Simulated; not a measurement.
Input and command of a calculation (plane waves; scalar-relativistic PAW potentials unless the input names others):

```yaml
crystal:
  lattice:
    - [2.4591610453, 0.0, 0.0]
    - [-1.2295805226, 2.129186275, 0.0]
    - [0.0, 0.0, 20.9848011825]
  atoms:
    - { symbol: C, position: [0.5833201462, 0.1666402924, 0.2382676851] }
    - { symbol: C, position: [0.9166798538, 0.8333597076, 0.2382676851] }
    - { symbol: C, position: [0.0833201462, 0.1666402924, 0.4127555051] }
    - { symbol: C, position: [0.4166798538, 0.8333597076, 0.4127555051] }
    - { symbol: C, position: [0.5833201462, 0.1666402924, 0.5872444949] }
    - { symbol: C, position: [0.9166798538, 0.8333597076, 0.5872444949] }
    - { symbol: C, position: [0.0833201462, 0.1666402924, 0.7617323149] }
    - { symbol: C, position: [0.4166798538, 0.8333597076, 0.7617323149] }
basis:
  ecutwfc: 420
kpoints:
  mp_grid: { grid: [15, 15, 1] }
hamiltonian:
  xc: pbesol
scf:
  occupations: { method: gaussian, width: 0.1 }
  mixing_beta: 60
  max_iter: 50
output:
  forces: true
  eigenvalues: true
  stress: true
efield:
  axis: 3
  dipole_correction: true
  ramp_width: 0.04
```

```bash
dft run input.yaml --threads 1 --pin off --max-ram 2560MiB --backend cpu --events-out ev --progress --plain --runs-dir out
```

What is wrong with this input?

The program refuses it, because of a keyword of another program (scf.mixing_beta: not typed → 60). Without that key it is accepted.

Abridged log:
```
Error: YAML parse error: error: line 23 column 3: unknown field `mixing_beta`, expected one of max_iter, algorithm, n_extra_bands, self_checks, convergence, lower_state_search, omitted_lower_state_checks, lower_solution_reach, mixing, occupations, eigensolver, initial_density, exx
  --> <input>:23:3
   |
21 | scf:
22 |   occupations: { method: gaussian, width: 0.1 }
23 |   mixing_beta: 60
   |   ^ unknown field `mixing_beta`, expected one of max_iter, algorithm, n_extra_bands, self_checks, convergence, lower_state_search, omitted_lower_state_checks, lower_solution_reach, mixing, occupations, eigensolver, initial_density, exx
24 |   max_iter: 50
25 | output:
   |
```